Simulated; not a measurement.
Rb2Te (Fm-3m) from a database of computed structures at its r2SCAN geometry, run in a plane-wave code at 2 levels of theory. Calculated for a static, non-magnetic cell.

The DDH-PBE0 input:
```yaml
crystal:
  lattice:
    - [0.0, 4.2761460007, 4.2761460007]
    - [4.2761460007, 0.0, 4.2761460007]
    - [4.2761460007, 4.2761460007, 0.0]
  atoms:
    - { symbol: Rb, position: [0.25, 0.25, 0.25] }
    - { symbol: Rb, position: [0.75, 0.75, 0.75] }
    - { symbol: Te, position: [0.0, 0.0, 0.0] }
  host: atoms
kpoints:
  mp_grid: { grid: [4, 4, 4] }
  band_path:
    path:
      - [0.0, 0.0, 0.0]
      - [0.5, 0.0, 0.5]
      - [0.625, 0.25, 0.625]
      - [0.375, 0.375, 0.75]
      - [0.5, 0.5, 0.5]
      - [0.5, 0.25, 0.75]
      - [0.0, 0.5, 0.5]
    npoints: 1
hamiltonian:
  xc:
    exchange: pbe
    correlation: pbe
    exx: { coeff: inverse_dielectric }
scf:
  occupations: { method: fixed }
  n_extra_bands: 4
output:
  forces: true
  stress: true
  eigenvalues: true
```

Main results, then, where recorded, the levels near the gap in eV from the Fermi energy (columns number the bands from 0), one row a point of the path (Γ, X, U, K, L, W, X):
```
Crystal: 3 atoms, lattice volume = 156.382 Å³
Symmetry: 48 space group operations
Space group: Fm-3m (ITA 225)
```
```
ε∞ on k-mesh 4×4×4 of a primitive cell: xx 3.4514, yy 3.4514, zz 3.4514; 3/Tr ε∞, of that cell with its empty space = 0.2897385735559799
Basis set: ecut = 420 eV, 3119 PW (Γ)
k-points: 8 of 64
SCF 1 stopped early in 2 iterations: F = -13517.687959 eV  dr2 = 1.22e-4
SCF 2 stopped early in 6 iterations: F = -13527.519848 eV  dr2 = 4.64e-6
hybrid outer 1: dexx = +1.047e-2 eV, tail = 8.80e-5 eV
SCF 3 converged in 4 iterations: F = -13527.519953 eV  dr2 = 3.86e-9
hybrid outer 2: dexx = +6.381e-7 eV, tail = 2.03e-8 eV, Δε = 2.41e-3 eV
Free energy (F): -13527.519953 eV
Fermi energy:    1.754735 eV
--- Stress (GPa, compression-positive) ---
       -0.027399       0.000000       0.000000
        0.000000      -0.027399       0.000000
        0.000000       0.000000      -0.027399
  P = ⅓ Tr σ = -0.0274 GPa (-0.274 kbar)
```
```tsv
band_12	band_13	band_14	band_15	band_16	band_17	band_18	band_19
-11.487	-9.457	-0.194	-0.194	-0.194	3.561	6.267	6.267
-11.432	-9.175	-0.790	0.000	0.000	4.648	5.798	7.382
-11.439	-9.178	-0.589	-0.215	-0.017	4.852	6.055	7.068
-11.439	-9.178	-0.589	-0.215	-0.017	4.852	6.055	7.068
-11.578	-9.226	-0.619	-0.073	-0.073	5.571	5.859	6.512
-11.443	-9.173	-0.412	-0.412	-0.010	4.841	6.441	6.441
-11.432	-9.175	-0.790	0.000	0.000	4.648	5.798	7.382
```

The DDH-PBE0 gap is indirect, 3.56 eV (X to Γ), below the direct gap of 3.75 eV at Γ.

**Question.** In the first input these blocks are replaced (the band path and keys that only write files left aside):
```yaml
hamiltonian:
  xc: pbe0
```
(crystal.host left out)
What comes out?

**Answer.**
```
Basis set: ecut = 420 eV, 3119 PW (Γ)
k-points: 8 of 64
SCF 1 stopped early in 2 iterations: F = -13517.687668 eV  dr2 = 9.93e-5
SCF 2 stopped early in 6 iterations: F = -13526.163957 eV  dr2 = 2.61e-6
hybrid outer 1: dexx = +6.874e-3 eV, tail = 4.89e-5 eV
SCF 3 converged in 4 iterations: F = -13526.164024 eV  dr2 = 1.32e-9
hybrid outer 2: dexx = +2.613e-7 eV, tail = 7.75e-9 eV, Δε = 1.75e-3 eV
Free energy (F): -13526.164024 eV
Fermi energy:    1.903618 eV
--- Stress (GPa, compression-positive) ---
        0.004222       0.000000       0.000000
        0.000000       0.004222       0.000000
        0.000000       0.000000       0.004222
  P = ⅓ Tr σ = 0.0042 GPa (0.042 kbar)
```
```tsv
band_12	band_13	band_14	band_15	band_16	band_17	band_18	band_19
-11.352	-9.332	-0.195	-0.195	-0.195	3.329	6.006	6.006
-11.297	-9.058	-0.786	0.000	0.000	4.422	5.543	7.104
-11.304	-9.060	-0.587	-0.214	-0.018	4.623	5.799	6.803
-11.304	-9.060	-0.587	-0.214	-0.018	4.623	5.799	6.803
-11.442	-9.107	-0.615	-0.074	-0.074	5.321	5.622	6.260
-11.308	-9.056	-0.410	-0.410	-0.010	4.611	6.181	6.181
-11.297	-9.058	-0.786	0.000	0.000	4.422	5.543	7.104
```
PBE0 gives an indirect gap of 3.33 eV, from X to Γ; the least direct gap is 3.52 eV at Γ. The mean stress, 0.0 GPa, is small, and the program warns that its thresholds are loose for a hybrid's stress.

Totals of different functionals can't be compared.

Spin-orbit coupling is left out, which matters wherever the heavy atoms make up the band edges.

The meshes of the hybrids are coarse, so their gaps aren't converged to the digits shown.

Run times: 6 timed runs behind this (inputs of 3 atoms) took 3.2 to 78 s of wall time each (median 19 s), on 2 threads of Arm Neoverse V2. Of these: PBE band structure, 3.2 s; PBE relaxation, 4.8 s; r2SCAN relaxation, 12 s; PBE0 single point, 61 s. Launch command: `dft run input.yaml --threads 2 --pin off --max-ram 2211MiB --backend cpu --events-out ev --progress --plain --runs-dir out`. This isn't a like-for-like benchmark. The machines were shared, and the program was a development build.
